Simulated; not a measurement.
## GaP with Bi replacing P: Gradients around a point defect

Defect: Bi replacing P, neutral cell, 54 atoms; a supercell of GaP (zinc blende type, F-43m) built from an entry of the Crystallography Open Database (COD), with the ions relaxed around the defect (PBE).

Space group F-43m (No. 216); a = 16.3515 Å.

| site | Wyckoff | site symmetry | x | y | z |
| --- | --- | --- | --- | --- | --- |
| Ga1 | 16e | .3m | 0.4087 | 0.0913 | 0.4087 |
| Ga3 | 24g | 2.mm | 0.7500 | 0.0831 | 0.7500 |
| Ga5 | 48h | ..m | 0.7503 | 0.9169 | 0.5831 |
| Ga14 | 4d | -43m | 0.7500 | 0.7500 | 0.7500 |
| Ga18 | 16e | .3m | 0.0835 | 0.5835 | 0.9165 |
| Bi | 4a | -43m | 0.5000 | 0.0000 | 0.5000 |
| P29 | 48h | ..m | 0.6684 | 0.9997 | 0.6684 |
| P32 | 16e | .3m | 0.8334 | 0.8334 | 0.6666 |
| P36 | 16e | .3m | 0.1668 | 0.6668 | 0.8332 |
| P42 | 24f | 2.mm | 0.0000 | 0.6664 | 0.0000 |

One atom of each set is listed; the run and its k-mesh use a cell of 54 atoms with edges of 11.56, 11.56, 11.56 Å.

Method: Kohn–Sham DFT, PBE, plane waves and PAW (field gradients read without the response of the frozen cores, which leaves them typically 4 to 6 % off), scalar-relativistic, 420 eV cutoff, Γ-centred 3×3×3 k-points, Fermi–Dirac smearing 0.01 eV.

Conventions: |V_zz| ≥ |V_yy| ≥ |V_xx|, η = (V_xx − V_yy)/V_zz, C_Q = eQV_zz/h.

Moments used: Q(209Bi) = -516.0 mb; Q(69Ga) = 171.0 mb. A dash for C_Q marks nuclei without such a moment.

(1) What gradients do the nuclei at and around the defect feel?

Answers

(1) The run is not spin-polarised.

| site | atoms alike | distance (Å) | V_zz (10²¹ V/m²) | η | C_Q (MHz) |
| --- | --- | --- | --- | --- | --- |
| Bi | 1 | 0.00 | 0.00 | – | 0 |
| Ga1 | 4 | 2.58 | 0.99 | 0.00 | 4.11 |
| P29 | 12 | 3.89 | -1.21 | 0.21 | – |
| Ga5 | 12 | 4.52 | 0.27 | 0.83 | 1.10 |
| P42 | 6 | 5.45 | -0.015 | 0.11 | – |
| Ga3 | 6 | 5.94 | 1.22 | 0.19 | 5.05 |
| P32 | 4 | 6.68 | 0.030 | 0.00 | – |
| P36 | 4 | 6.68 | 0.12 | 0.00 | – |
| Ga18 | 4 | 7.08 | -0.18 | 0.00 | -0.739 |
| Ga14 | 1 | 7.08 | 0.00 | – | 0 |

In the pure host every site is cubic and has no gradient, so all of these come from the defect and its images; values under about 0.05 can also be noise of the relaxation.

The impurity has 4 Ga at 2.58 Å.

The defect repeats with the cell of 54 atoms, so it feels its images. Ga3, P32, P36, Ga18 and Ga14 lie about as near to a second image as to the first, so V_zz and η there (zeros too) aren't those beside a lone defect. The relaxation keeps the site symmetry -43m of the start, so the impurity can't leave its site; a start off the site could end lower.

Cost: the run behind this (54 atoms in its input) needed 2 min of wall time on 4 threads of Intel Xeon Platinum 8488C (Sapphire Rapids), with a peak memory of 6.6 GiB. The command was `dft run input.yaml --threads 4 --pin off --max-ram 8192MiB --backend cpu --events-out ev --progress --plain --runs-dir out`. The machine was shared, and the program was a development build.
